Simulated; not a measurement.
A 4-atom cell of AgI started from a crystallographic database, relaxed with r2SCAN. The symmetry is P6_3mc (No. 186, hexagonal); a = 4.651 Å, c = 7.600 Å in the conventional setting, 35.59 Å³ an atom. Around Ag lie 4 I at 2.85 Å; around I lie 4 Ag at 2.85 Å.

The axes x, y and z are those of this cell:
```
Ag I
1.0
     4.65074    0.00000    0.00000
    -2.32537    4.02766    0.00000
     0.00000    0.00000    7.59972
Ag I
2 2
Cartesian
  2.3254 1.3426 4.7690
  0.0000 2.6851 0.9691
  2.3254 1.3426 0.0188
  0.0000 2.6851 3.8187
```

Unstrained: PBE gives a direct gap of 1.367 eV at Γ. The r2SCAN gap is direct at Γ: 1.861 eV. The HSE06 gap is direct at Γ: 2.531 eV. Meshes: PBE 6×6×4, r2SCAN 6×6×4, HSE06 6×6×2. Strains are changes of length per length, and xy shears are angles. After each strain the atoms were relaxed again with r2SCAN in this cell and within any symmetry left, so distortions that break it or need a larger cell weren't tested; points keep the names that they have in the unstrained zone. Calculated for a static, non-magnetic cell.

Task: Apply xy shear, engineering strain (angle) -5.41 %. How far does the gap move, against the unstrained cell?

Result: PBE: the gap goes from 1.367 to 1.329 eV (-0.038 eV); with r2SCAN the top three valence levels at Γ, grouped 2+1 from the top over 62 meV, become 1+1+1 over 87 meV. r2SCAN: the gap goes from 1.861 to 1.824 eV (-0.037 eV). HSE06: the gap goes from 2.531 to 2.488 eV (-0.043 eV). The r2SCAN energy rises by 1.5 meV an atom.

Task: Apply isotropic +2.76 % on every length. How far does the gap move, against the unstrained cell?

Result: PBE: the gap goes from 1.367 to 1.371 eV (+0.004 eV); with r2SCAN the top three valence levels at Γ, grouped 2+1 from the top over 62 meV, become 2+1 over 49 meV. r2SCAN: the gap goes from 1.861 to 1.864 eV (+0.003 eV). HSE06: the gap goes from 2.531 to 2.544 eV (+0.013 eV). The r2SCAN energy rises by 19.8 meV an atom.

Task: For epitaxial -4.13 % in the xy plane, how far does the free direction move, and what happens to the gap?

Result: The normal strain at zero normal stress is +4.96 %, 1.20 of the in-plane strain with the sign turned. PBE: the gap goes from 1.367 to 1.263 eV (-0.104 eV); with r2SCAN the top three valence levels at Γ, grouped 2+1 from the top over 62 meV, become 2+1 over 206 meV. r2SCAN: the gap goes from 1.861 to 1.750 eV (-0.111 eV). HSE06: the gap goes from 2.531 to 2.406 eV (-0.125 eV).

Task: Estimate what uniaxial -2.7 % along z, other directions held does to the gap.

Result: PBE: the gap goes from 1.367 to 1.383 eV (+0.016 eV); with r2SCAN the top three valence levels at Γ, grouped 2+1 from the top over 62 meV, become 2+1 over 74 meV. r2SCAN: the gap goes from 1.861 to 1.880 eV (+0.019 eV). HSE06: the gap goes from 2.531 to 2.545 eV (+0.014 eV). The r2SCAN energy rises by 3.2 meV an atom.

Spin-orbit coupling is left out, which matters wherever the heavy atoms make up the band edges.

The meshes of the hybrids are coarse, so their gaps aren't converged to the digits shown.

The splittings at Γ are without spin-orbit coupling, which is tenths of an eV in such compounds, regroups them and changes the shifts of the gap.

Wall-clock times with 4 atoms in the input: PBE single point (5 runs), 5.7 to 14 s each; r2SCAN single point (5 runs), 8.5 to 23 s each; HSE06 single point (5 runs), 1.8 to 4.1 min each. They ran on 4 threads of Arm Neoverse V1. Launch command: `dft run input.yaml --threads 4 --pin off --max-ram 4608MiB --backend cpu --events-out ev --progress --plain --runs-dir out`. Each time covers all that its run computed. The hosts were shared, and the program was a development build.
